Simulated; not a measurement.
# Why doesn't this Li3In2 calculation finish?

The cell (5 atoms) is Li3In2 as a measured crystal structure (space group R-3m). Source: COD entry 7221246, which need not be the ambient phase.

All numbers below come from DFT, PBEsol, PAW, plane waves, scalar-relativistic (development build ahead of 0.2.0).

```yaml
crystal:
  lattice:
    - [2.3740003, 1.37062971, 4.91333]
    - [-2.3740003, 1.37062971, 4.91333]
    - [0.0, -2.74125942, 4.91333]
  atoms:
    - { symbol: Li, position: [0.0, 0.0, 0.0] }
    - { symbol: Li, position: [0.399, 0.399, 0.399] }
    - { symbol: Li, position: [0.601, 0.601, 0.601] }
    - { symbol: In, position: [0.7946, 0.7946, 0.7946] }
    - { symbol: In, position: [0.2054, 0.2054, 0.2054] }
hamiltonian:
  xc: pbesol
  pseudopotentials: { kind: paw }
basis:
  ecutwfc: 420
kpoints:
  mp_grid: { grid: [7, 7, 7] }
scf:
  occupations: { method: gaussian, width: 0.1 }
  lower_state_search: "off"
  algorithm: density_mixing
  max_iter: 70
  mixing: { algorithm: anderson, ndim: 1, beta: 0.05, preconditioner: none }
output:
  forces: true
  stress: true
```

The starting density is a sum of atomic densities corrected by a trained network, so it is already close to self-consistency.

Command:
```sh
dft run input.yaml --threads 2 --pin off --max-ram 5120MiB --backend cpu --events-out ev --progress --plain --runs-dir out
```

Wall time and machine: 13 s on 2 threads of Arm Neoverse V2, on a shared host, peak memory 0.37 GiB.

```
SCF iter   1: F=—  HF=-11661.455910 eV  |F-HF|=—  |Δ(HF+E_count)|=         —  Δρ=3.33e-3  dr2=1.08e-2  ethr=1.77e-3  ⟨swp⟩=6.0  Hψ=4942  notcnv=0
SCF iter   2: F=—  HF=-11661.453486 eV  |F-HF|=—  |Δ(HF+E_count)|=   2.42e-3  Δρ=3.25e-3  dr2=9.82e-3  ethr=3.08e-5  ⟨swp⟩=1.0  Hψ=1364  notcnv=0
SCF iter   3: F=—  HF=-11661.452708 eV  |F-HF|=—  |Δ(HF+E_count)|=   7.78e-4  Δρ=2.98e-3  dr2=8.12e-3  ethr=2.81e-5  ⟨swp⟩=1.0  Hψ=955  notcnv=0
SCF iter   4: F=—  HF=-11661.452073 eV  |F-HF|=—  |Δ(HF+E_count)|=   6.34e-4  Δρ=2.72e-3  dr2=6.70e-3  ethr=2.32e-5  ⟨swp⟩=1.0  Hψ=955  notcnv=0
SCF iter   5: F=—  HF=-11661.451554 eV  |F-HF|=—  |Δ(HF+E_count)|=   5.19e-4  Δρ=2.49e-3  dr2=5.54e-3  ethr=1.91e-5  ⟨swp⟩=1.0  Hψ=955  notcnv=0
SCF iter   6: F=—  HF=-11661.451129 eV  |F-HF|=—  |Δ(HF+E_count)|=   4.25e-4  Δρ=2.29e-3  dr2=4.60e-3  ethr=1.58e-5  ⟨swp⟩=1.0  Hψ=955  notcnv=0
SCF iter   7: F=—  HF=-11661.450781 eV  |F-HF|=—  |Δ(HF+E_count)|=   3.48e-4  Δρ=2.10e-3  dr2=3.82e-3  ethr=1.31e-5  ⟨swp⟩=1.0  Hψ=955  notcnv=0
SCF iter   8: F=—  HF=-11661.450496 eV  |F-HF|=—  |Δ(HF+E_count)|=   2.86e-4  Δρ=1.93e-3  dr2=3.19e-3  ethr=1.09e-5  ⟨swp⟩=1.0  Hψ=955  notcnv=0
SCF iter   9: F=—  HF=-11661.450261 eV  |F-HF|=—  |Δ(HF+E_count)|=   2.35e-4  Δρ=1.78e-3  dr2=2.67e-3  ethr=9.11e-6  ⟨swp⟩=1.0  Hψ=955  notcnv=0
SCF iter  10: F=—  HF=-11661.450068 eV  |F-HF|=—  |Δ(HF+E_count)|=   1.92e-4  Δρ=1.65e-3  dr2=2.24e-3  ethr=7.62e-6  ⟨swp⟩=1.0  Hψ=955  notcnv=0
[... 50 iterations left out ...]
SCF iter  61: F=—  HF=-11661.449073 eV  |F-HF|=—  |Δ(HF+E_count)|=   2.61e-8  Δρ=7.24e-5  dr2=3.38e-6  ethr=1.08e-8  ⟨swp⟩=1.0  Hψ=955  notcnv=0
SCF iter  62: F=—  HF=-11661.449073 eV  |F-HF|=—  |Δ(HF+E_count)|=   2.00e-8  Δρ=6.86e-5  dr2=3.04e-6  ethr=9.67e-9  ⟨swp⟩=1.0  Hψ=955  notcnv=0
SCF iter  63: F=—  HF=-11661.449073 eV  |F-HF|=—  |Δ(HF+E_count)|=   1.48e-8  Δρ=6.50e-5  dr2=2.73e-6  ethr=8.68e-9  ⟨swp⟩=1.0  Hψ=955  notcnv=0
SCF iter  64: F=—  HF=-11661.449073 eV  |F-HF|=—  |Δ(HF+E_count)|=   1.06e-8  Δρ=6.17e-5  dr2=2.45e-6  ethr=7.79e-9  ⟨swp⟩=1.0  Hψ=955  notcnv=0
SCF iter  65: F=—  HF=-11661.449073 eV  |F-HF|=—  |Δ(HF+E_count)|=   7.07e-9  Δρ=5.85e-5  dr2=2.20e-6  ethr=7.00e-9  ⟨swp⟩=1.0  Hψ=955  notcnv=0
SCF iter  66: F=—  HF=-11661.449073 eV  |F-HF|=—  |Δ(HF+E_count)|=   4.21e-9  Δρ=5.54e-5  dr2=1.98e-6  ethr=6.29e-9  ⟨swp⟩=1.0  Hψ=955  notcnv=0
SCF iter  67: F=—  HF=-11661.449073 eV  |F-HF|=—  |Δ(HF+E_count)|=   1.87e-9  Δρ=5.26e-5  dr2=1.78e-6  ethr=5.65e-9  ⟨swp⟩=1.0  Hψ=955  notcnv=0
SCF iter  68: F=—  HF=-11661.449073 eV  |F-HF|=—  |Δ(HF+E_count)|=  1.09e-11  Δρ=4.99e-5  dr2=1.60e-6  ethr=5.08e-9  ⟨swp⟩=1.0  Hψ=2143  notcnv=0
SCF iter  69: F=—  HF=-11661.449073 eV  |F-HF|=—  |Δ(HF+E_count)|=   1.52e-9  Δρ=4.73e-5  dr2=1.44e-6  ethr=4.56e-9  ⟨swp⟩=1.0  Hψ=2143  notcnv=0
SCF iter  70: F=—  HF=-11661.449073 eV  |F-HF|=—  |Δ(HF+E_count)|=   2.70e-9  Δρ=4.49e-5  dr2=1.29e-6  ethr=4.10e-9  ⟨swp⟩=1.0  Hψ=2143  notcnv=0
did not converge after 70 iterations: dr2 = 1.29e-6 (threshold 1.00e-7), under the density mixer `anderson` [...]
```

Question: Diagnose the failure and say what to change.

Answer: The residual is still falling at the end, but too slowly: by 3.9 decades in 70 iterations (from 1.1e-02 to 1.3e-06 eV); the run has run out of iterations. The setting at fault is “linear mixing, β 0.05, no preconditioner”: with the default settings (MSR1 mixing, preconditioner Kerker) the same cell converges in 7 iterations, with no gap on the k-mesh. With simple mixing and a small β each step removes only a small part of the error. Changes that cure it: iteration limit raised to 200 (95 iterations); mixing history raised to 8 (11 iterations). No help: Kerker preconditioner added (still too slow, last residual 1e-04 eV).
